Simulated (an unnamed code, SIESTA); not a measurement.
This is a calculation of TiRh for SIESTA 5.4.2. Atoms were shifted at random by some hundredths of an Å from the given cell, which wasn't relaxed again for these runs. The cell comes from a database or a generator and needn't be the stable form of this composition.

File TiRh.fdf:

```
SystemName                      TiRh
SystemLabel                     TiRh
NumberOfSpecies                 2
NumberOfAtoms                   2
%block ChemicalSpeciesLabel
  1  45 Rh
  2  22 Ti
%endblock ChemicalSpeciesLabel

LatticeConstant                 1.0 Ang
%block LatticeVectors
     3.1152020000     0.0000000000     0.0000000000
     0.0000000000     3.1152020000     0.0000000000
     0.0000000000     0.0000000000     3.1152020000
%endblock LatticeVectors
AtomicCoordinatesFormat         Fractional
%block AtomicCoordinatesAndAtomicSpecies
    -0.0093810000     0.0090520000     0.0154530000  1  Rh
     0.5074960000     0.4973840000     0.4860700000  2  Ti
%endblock AtomicCoordinatesAndAtomicSpecies

%block kgrid.MonkhorstPack
    9   0   0  0.0
    0   9   0  0.0
    0   0   9  0.0
%endblock kgrid.MonkhorstPack
XC.Functional                   GGA
XC.Authors                      PBEsol
PAO.BasisSize                   DZP
PAO.EnergyShift                 0.003 Ry
Mesh.Cutoff                     800 Ry
OccupationFunction              FD
ElectronicTemperature           0.05 eV
MaxSCFIterations                120
SCF.MustConverge                false
SCF.Mixer.Method                Pulay
SCF.Mixer.Weight                0.25
SCF.Mixer.History               8
SCF.DM.Tolerance                5.0e-05
SCF.H.Tolerance                 1.0e-03 eV
WriteForces                     true
Charge.Mulliken                 end
%block PAO.Basis
  Rh 5
  n=4 0 2
    2.902 0.000
  n=5 0 2
    8.361 0.000
  n=4 1 2
    3.313 0.000
  n=5 1 1
    8.361
  n=4 2 2
    5.613 0.000
  Ti 5
  n=3 0 2
    3.151 0.000
  n=4 0 2
    8.703 0.000
  n=3 1 2
    3.568 0.000
  n=4 1 1
    8.703
  n=3 2 2
    6.267 0.000
%endblock PAO.Basis
```

Potentials or basis: PseudoDojo 0.4 standard (PBEsol files), converted to PSML, two zetas on semicore shells, DZP (energy shift 0.003 Ry; two zetas on semicore shells).

Run with:

```sh
$ siesta < TiRh.fdf > TiRh.out 2>&1
```

Problem. Translate it to the unnamed code. Potentials or basis there: all-electron LAPW, scalar-relativistic.

Solution. As run (cutoffs and basis follow the program's own potentials, and thresholds, step limits or extra output files can differ):

input.yaml

```yaml
crystal:
  lattice:
    - [3.115202, 0.0, 0.0]
    - [0.0, 3.115202, 0.0]
    - [0.0, 0.0, 3.115202]
  atoms:
    - { symbol: Rh, position: [-0.009381, 0.009052, 0.015453] }
    - { symbol: Ti, position: [0.507496, 0.497384, 0.48607] }
kpoints:
  mp_grid: { grid: [9, 9, 9] }
scf:
  occupations: { method: fermi_dirac, width: 0.05 }
hamiltonian:
  xc: pbesol
  pseudopotentials: { kind: all_electron, lapw: { basis_error: 0.001 } }
output:
  forces: true
  stress: true
  eigenvalues: true
  populations: true
```

Potentials or basis: all-electron LAPW, scalar-relativistic.

Run with:

```sh
$ dft run input.yaml --threads 1 --pin off --max-ram 3072MiB --backend cpu --events-out ev --progress --plain --runs-dir out
```

Both were run:

|  | SIESTA | unnamed code |
| --- | --- | --- |
| Pressure | -6.6 GPa | -7.3 GPa |
| Largest force | 0.495 eV/Å | 0.397 eV/Å |

Where the unnamed code's input types no cutoff or centring, it takes its own default and a Γ-centred mesh.

Pressure is positive in compression.

Wall times with 2 atoms in the input: PBEsol single point in the unnamed code, 2.5 min on one thread of Arm Neoverse V1. The times give a sense of scale. The hosts were shared, so the times are rough. The unnamed code was a development build.
